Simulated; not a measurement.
## MgSe: equation of state with r2SCAN

MgSe:

```
CELL_PARAMETERS angstrom
0.00000 2.96893 2.96893
2.96893 0.00000 2.96893
2.96893 2.96893 0.00000
ATOMIC_POSITIONS crystal
Se 0.75000 0.75000 0.75000
Mg 0.00000 0.00000 0.00000
```

The cell comes from a database or a generator and needn't be the stable form of this composition.

| Item | Value |
| --- | --- |
| Program | unnamed code |
| Task | equation of state |
| Functional | r2SCAN |
| Potentials or basis | all-electron LAPW, scalar-relativistic |
| Basis error allowed | 0.001 eV/atom |
| k mesh | 8 × 8 × 8 |
| Occupations | fermi-dirac, width 0.05 eV |
| Spin | no spin polarisation |

- Equilibrium volume: 26.28 Å³/atom
- Bulk modulus: 50 GPa
- Pressure derivative of the bulk modulus: 4.0

Energy against volume, from the lowest point:
| volume (Å³/atom) | energy (meV/atom) |
| --- | --- |
| 24.600 | 18.61 |
| 25.123 | 8.51 |
| 25.646 | 2.43 |
| 26.170 | 0.00 |
| 26.693 | 0.89 |
| 27.216 | 4.77 |
| 27.740 | 11.36 |

All runs of the series together: 81 s on 1 thread of Intel(R) Xeon(R) Processor @ 2.70GHz, on a shared host.
